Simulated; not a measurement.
All cells below were computed with r2SCAN (plane-wave PAW, no spin polarisation, atoms fixed as given).

Question: Rank them by the largest positive Bader charge, smallest first.
A.
PbSe (500 eV, 10×10×10 mesh on the cell that ran, as a rule the primitive one, fermi-dirac 0.1418 eV)
```cif
data_structure
_symmetry_space_group_name_H-M 'Fm-3m'
_symmetry_Int_Tables_number 225
_cell_length_a 6.0922
_cell_length_b 6.0922
_cell_length_c 6.0922
_cell_angle_alpha 90.000
_cell_angle_beta 90.000
_cell_angle_gamma 90.000
_cell_volume 226.11
loop_
_atom_site_label
_atom_site_type_symbol
_atom_site_symmetry_multiplicity
_atom_site_Wyckoff_symbol
_atom_site_fract_x
_atom_site_fract_y
_atom_site_fract_z
_atom_site_occupancy
Pb1 Pb 4 a 0.00000 0.00000 0.00000 1
Se1 Se 4 b 0.50000 0.00000 0.00000 1
```
B.
RbTeAu (500 eV, 5×5×4 mesh on the cell that ran, as a rule the primitive one, tetrahedron)
```cif
data_structure
_symmetry_space_group_name_H-M 'Pmma'
_symmetry_Int_Tables_number 51
_cell_length_a 5.8666
_cell_length_b 5.0186
_cell_length_c 7.1207
_cell_angle_alpha 90.000
_cell_angle_beta 90.000
_cell_angle_gamma 90.000
_cell_volume 209.65
loop_
_atom_site_label
_atom_site_type_symbol
_atom_site_symmetry_multiplicity
_atom_site_Wyckoff_symbol
_atom_site_fract_x
_atom_site_fract_y
_atom_site_fract_z
_atom_site_occupancy
Te1 Te 2 e 0.25000 0.00000 0.29650 1
Au1 Au 2 a 0.00000 0.00000 0.00000 1
Rb1 Rb 2 f 0.25000 0.50000 0.70730 1
```
C.
Y2Pd2Pb (500 eV, 5×5×9 mesh on the cell that ran, as a rule the primitive one, gaussian 0.0504 eV)
```
Y Pd Pb
1.0
     7.68638    0.00000    0.00000
     0.00000    7.68638    0.00000
     0.00000    0.00000    3.65894
Y Pd Pb
4 4 2
Direct
  0.17340 0.67340 0.50000
  0.32660 0.17340 0.50000
  0.82660 0.32660 0.50000
  0.67340 0.82660 0.50000
  0.37490 0.87490 0.00000
  0.12510 0.37490 0.00000
  0.62510 0.12510 0.00000
  0.87490 0.62510 0.00000
  0.00000 0.00000 0.00000
  0.50000 0.50000 0.00000
```

Answer: B (+0.80 e), A (+0.94 e), C (+1.68 e).

Origins: PbSe, a database entry at a rescaled volume; Y2Pd2Pb, a database entry at a rescaled volume; RbTeAu, a database entry at a rescaled volume. Caveats for one or more cells: no spin-orbit coupling, which can shift this gap by tenths of an eV; empty levels are not fully converged.

Time and hardware: 3 timed runs behind this (inputs of 2 to 10 atoms) took 22 s to 3.7 min of wall time each, on one thread (processor not recorded). The program was a development build.
